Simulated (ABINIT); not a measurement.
# PtSe2 (Sudovikovite) (P-3m1) in ABINIT: equation of state

How stiff is PtSe2 (Sudovikovite) in PBE, and what volume does it want? The cell is scaled to several volumes.

Everything below comes from runs of ABINIT 10.8.3 (patched build). Logs are shortened: lines on timing, memory, paths and dates and some standing lists are left out, and cuts for length are marked. The log counts tension as positive stress, the text compression.

### 1 Starting point

Symmetry: P-3m1, No. 164, trigonal system. Conventional cell: a = 3.724 Å, b = 3.724 Å, c = 5.062 Å, α = 90.00°, β = 90.00°, γ = 120.00°. Pt (site symmetry -3m) is surrounded by 6 Se at 2.49 Å. Around Se (site symmetry 3m) lie 3 Pt at 2.49 Å.

### 2 Equation of state, PBE

Input file run.abi:

```
# Datasets: one volume each
ndtset 7
getwfk -1
scalecart1 3*0.9795861087
scalecart2 3*0.9864848297
scalecart3 3*0.9932883884
scalecart4 3*1.0000000000
scalecart5 3*1.0066227096
scalecart6 3*1.0131594038
scalecart7 3*1.0196128224

# Pseudopotentials
pp_dirpath "./"
pseudos "Pt.GGA_PBE-JTH.xml, Se.GGA_PBE-JTH.xml"

# Structure
acell 3*1.0 Angstrom
rprim
     3.7240000000     0.0000000000     0.0000000000
    -1.8620000000     3.2250786037     0.0000000000
     0.0000000000     0.0000000000     5.0620000000
ntypat 2
znucl 78 34
natom 3
typat 1 2 2
xred
     0.0000000000     0.0000000000     0.0000000000
     0.6666666667     0.3333333333     0.7500000000
     0.3333333333     0.6666666667     0.2500000000

# Plane-wave basis
ecut 435.382180 eV
pawecutdg 32.0
pawxcdev 0
pawovlp 30

# k points
kptopt 1
ngkpt 8 8 5
nshiftk 1
shiftk 0.0 0.0 0.0

# Exchange and correlation
ixc 11

# Bands and occupations
nband 15
occopt 3
tsmear 0.05 eV

# SCF cycle
nstep 100
tolvrs 1.0e-9

# Output
iomode 3
prtwf 1
prtden 0
prteig 0
prtebands 0
enunit 1
```

Potentials or basis: JTH PAW PBE v2.0.

Command:

```bash
abinit run.abi > log 2>&1
```

run.abo:

```text
.Version 10.8.3 of ABINIT
 DATASET    1 : space group P-3 m 1 (#164); Bravais hP (primitive hexag.)
================================================================================
 Values of the parameters that define the memory need for DATASET  1.
     intxc =       0    ionmov =       0      iscf =      17    lmnmax =      18
     lnmax =       6     mgfft =      36  mpssoang =       3    mqgrid =    3001
     natom =       3  nloc_mem =       2    nspden =       1   nspinor =       1
    nsppol =       1      nsym =      12    n1xccc =       1    ntypat =       2
    occopt =       3   xclevel =       2
       mpw =        1199          nfft =       26244          nkpt =          40
 PAW method is used; the additional fine FFT grid is defined by:
   mgfftf=        48    nfftf =     62208
================================================================================
================================================================================
[... 71 lines left out ...]
 DATASET    7 : space group P-3 m 1 (#164); Bravais hP (primitive hexag.)
================================================================================
 Values of the parameters that define the memory need for DATASET  7.
     intxc =       0    ionmov =       0      iscf =      17    lmnmax =      18
     lnmax =       6     mgfft =      36  mpssoang =       3    mqgrid =    3001
     natom =       3  nloc_mem =       2    nspden =       1   nspinor =       1
    nsppol =       1      nsym =      12    n1xccc =       1    ntypat =       2
    occopt =       3   xclevel =       2
       mpw =        1356          nfft =       26244          nkpt =          40
 PAW method is used; the additional fine FFT grid is defined by:
   mgfftf=        50    nfftf =     80000
================================================================================
================================================================================

--------------------------------------------------------------------------------
------------- Echo of variables that govern the present computation ------------
--------------------------------------------------------------------------------
 -outvars: echo values of preprocessed input variables --------
            acell      1.8897261259E+00  1.8897261259E+00  1.8897261259E+00 Bohr
              amu      1.95080000E+02  7.89600000E+01
             ecut      1.60000000E+01 Hartree
           enunit           1
           getwfk          -1
              ixc          11
           jdtset        1    2    3    4    5    6    7
         kptrlatt        8    0    0      0    8    0      0    0    5
          kptrlen1     4.68525929E+01
          kptrlen2     4.71825516E+01
          kptrlen3     4.75079588E+01
          kptrlen4     4.78289682E+01
          kptrlen5     4.81457256E+01
          kptrlen6     4.84583690E+01
          kptrlen7     4.87670293E+01
            natom           3
            nband          15
           ndtset           7
            ngfft          27      27      36
          ngfftdg1         36      36      48
          ngfftdg2         36      36      50
[... 138 lines left out ...]
- pspini: atom type   1  psp file is ./Pt.GGA_PBE-JTH.xml
 Pseudopotential format is: paw10
 basis_size (lnmax)=  6 (lmn_size= 18), orbitals=   0   0   1   1   2   2
 Spheres core radius: rc_sph= 2.51621648
 Shapefunction is SIN type: shapef(r)=[sin(pi*r/rshp)/(pi*r/rshp)]**2
 Radius for shape functions =  2.25451594
 Compensation charge density is not taken into account in XC energy/potential

- pspini: atom type   2  psp file is ./Se.GGA_PBE-JTH.xml
 Pseudopotential format is: paw10
 basis_size (lnmax)=  4 (lmn_size=  8), orbitals=   0   0   1   1
 Spheres core radius: rc_sph= 2.21132333
 Shapefunction is BESSEL type: shapef(r,l)=aa(1,l)*jl(q(1,l)*r)+aa(2,l)*jl(q(2,l)*r)
 Radius for shape functions =  2.00656599
 Compensation charge density is not taken into account in XC energy/potential

   2.07420303E+03                                ecore*ucvol(ha*bohr**3)
--------------------------------------------------------------------------------

================================================================================

--- !BeginCycle
iteration_state: {dtset: 1, }
solver: {iscf: 17, nstep: 100, nline: 4, wfoptalg: 10, }
tolerances: {tolvrs: 1.00E-09, }
...
[... 1306 lines left out ...]
-Cartesian components of stress tensor (GPa)         [Pressure=  2.6470E-01 GPa]
- sigma(1 1)= -8.02438018E-02  sigma(3 2)=  0.00000000E+00
- sigma(2 2)= -8.02438031E-02  sigma(3 1)=  0.00000000E+00
- sigma(3 3)= -6.33597936E-01  sigma(2 1)=  0.00000000E+00

== END DATASET(S) ==============================================================
================================================================================

 -outvars: echo values of variables after computation  --------
            acell      1.8897261259E+00  1.8897261259E+00  1.8897261259E+00 Bohr
           etotal1    -4.6205526048E+01
           etotal2    -4.6210166570E+01
           etotal3    -4.6213760301E+01
           etotal4    -4.6216411145E+01
           etotal5    -4.6218233864E+01
           etotal6    -4.6219302922E+01
           etotal7    -4.6219709496E+01
            fcart1    -0.0000000000E+00 -0.0000000000E+00 -0.0000000000E+00
                      -1.1717885033E-28  2.0295972235E-28 -3.1218522879E-02
                       1.1717885033E-28 -2.0295972235E-28  3.1218522879E-02
            fcart2    -2.5857642446E-29  3.4336508701E-28 -1.1564823173E-18
                       2.8443406690E-28 -1.4928916827E-29 -2.4774305815E-02
                      -2.5857642446E-28 -3.2843617019E-28  2.4774305815E-02
            fcart3    -2.5680529746E-29 -1.4826660762E-29 -0.0000000000E+00
                       5.1361059492E-29  1.1861328609E-28 -1.8869807549E-02
                      -2.5680529746E-29 -1.0378662533E-28  1.8869807549E-02
            fcart4    -0.0000000000E+00 -0.0000000000E+00  5.7824115866E-19
[... 52 lines left out ...]
           xangst3     0.0000000000E+00  0.0000000000E+00  0.0000000000E+00
                       1.8495029792E+00  1.0678110429E+00  3.7710193666E+00
                      -3.8178121212E-16  2.1356220858E+00  1.2570064555E+00
           xangst4     0.0000000000E+00  0.0000000000E+00  0.0000000000E+00
                       1.8620000000E+00  1.0750262012E+00  3.7965000000E+00
                      -4.6057765790E-16  2.1500524025E+00  1.2655000000E+00
           xangst5     0.0000000000E+00  0.0000000000E+00  0.0000000000E+00
                       1.8743314853E+00  1.0821457876E+00  3.8216431170E+00
                      -4.4848820380E-17  2.1642915752E+00  1.2738810390E+00
           xangst6     0.0000000000E+00  0.0000000000E+00  0.0000000000E+00
                       1.8865028099E+00  1.0891729051E+00  3.8464596765E+00
                      -3.0481651782E-16  2.1783458102E+00  1.2821532255E+00
           xangst7     0.0000000000E+00  0.0000000000E+00  0.0000000000E+00
                       1.8985190753E+00  1.0961104992E+00  3.8709600802E+00
                      -3.8359517207E-16  2.1922209984E+00  1.2903200267E+00
             xred      0.0000000000E+00  0.0000000000E+00  0.0000000000E+00
                       6.6666666667E-01  3.3333333333E-01  7.5000000000E-01
                       3.3333333333E-01  6.6666666667E-01  2.5000000000E-01
 Calculation completed.
```

Run time: 3.7 min. Hardware: 1 thread of Arm Neoverse V1, shared host; peak memory 0.16 GiB.

What came out:

| Quantity | Value |
| --- | --- |
| Equilibrium volume | 21.55 Å³/atom (rough: see the caveat) |
| Bulk modulus at fixed shape and positions | 111 GPa (rough) |

Energy against volume, from the lowest point:
| volume (Å³/atom) | energy (meV/atom) |
| --- | --- |
| 19.049 | 128.65 |
| 19.455 | 86.56 |
| 19.860 | 53.96 |
| 20.265 | 29.92 |
| 20.671 | 13.38 |
| 21.076 | 3.69 |
| 21.481 | 0.00 |

Caveat: pressures at fixed basis lie under the slope of the energies; the minimum lies near or beyond the end of the volumes run; the cell was scaled at fixed shape and fractional positions, which overstates the stiffness of a crystal with free parameters, most of all of layers and chains; the atomic spheres overlap. Spin-orbit coupling is left out, which matters for the levels of Pt.
